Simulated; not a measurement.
Crystal: TiZn.

```
Zn Ti
1.0
     3.12375    0.00000    0.00000
     0.00000    3.12375    0.00000
     0.00000    0.00000    3.12375
Zn Ti
1 1
Direct
  0.00000 0.00000 0.00000
  0.50000 0.50000 0.50000
```

The cell comes from a database or a generator and needn't be the stable form of this composition.

| Property | Result |
| --- | --- |
| Program | unnamed code |
| Task | relaxation of cell and atoms |
| Functional | r2SCAN |
| Potentials or basis | built-in PAW |
| Cutoff | 500 eV (not typed: the program's choice for these potentials) |
| k mesh | 9 × 9 × 9 |
| Occupations | fermi-dirac, width 0.05 eV |
| Spin | no spin polarisation |
| Hubbard terms | Ti d U = 8 eV |

At the start: volume 15.24 Å³/atom.

Question: How do energy, volume and symmetry change on relaxing?

Answer: It ends after 8 steps and the volume is 18.54 Å³/atom (+21.7 %); space group Pm-3m (No. 221, to 0.05 Å).

The path:
| step | energy change (eV) | largest force (eV/Å) | volume (Å³) |
| --- | --- | --- | --- |
| 1 | 0.0000 | 0.0000 | 30.48 |
| 2 | -0.3203 | 0.0000 | 35.16 |
| 3 | -0.3408 | 0.0000 | 36.57 |
| 4 | -0.3419 | 0.0000 | 37.01 |
| 5 | -0.3419 | 0.0000 | 37.05 |
| 6 | -0.3471 | 0.0000 | 37.05 |
| 7 | -0.3471 | 0.0000 | 37.09 |
| 8 | -0.3471 | 0.0000 | 37.09 |

Final structure:
```yaml
crystal:
  lattice:
    - [3.33483, 0.00000, 0.00000]
    - [0.00000, 3.33483, 0.00000]
    - [0.00000, 0.00000, 3.33483]
  atoms:
    - { symbol: Zn, position: [0.00000, 0.00000, 0.00000] }
    - { symbol: Ti, position: [0.50000, 0.50000, 0.50000] }
```

Caveat: the volume moved by over 15 %; the plane-wave basis is chosen anew once the cell has moved, so the energies of steps on either side of that aren't comparable; U without spin polarisation on a metal has little footing; the PAW data sets come from PBE, with cores solved anew for the run's functional, which leaves a small shift of forces and pressure; the U is typed as a test and isn't derived for this compound.

Run time: the r2SCAN+U cell relaxation behind this (2 atoms in its input) took 14 s (wall time) on 2 threads of Arm Neoverse V2, with a peak memory of 0.42 GiB. Launch command: `dft run input.yaml --threads 2 --pin off --max-ram 5632MiB --backend cpu --events-out ev --progress --plain --runs-dir out`. The host was shared with other jobs. The program was a development build.
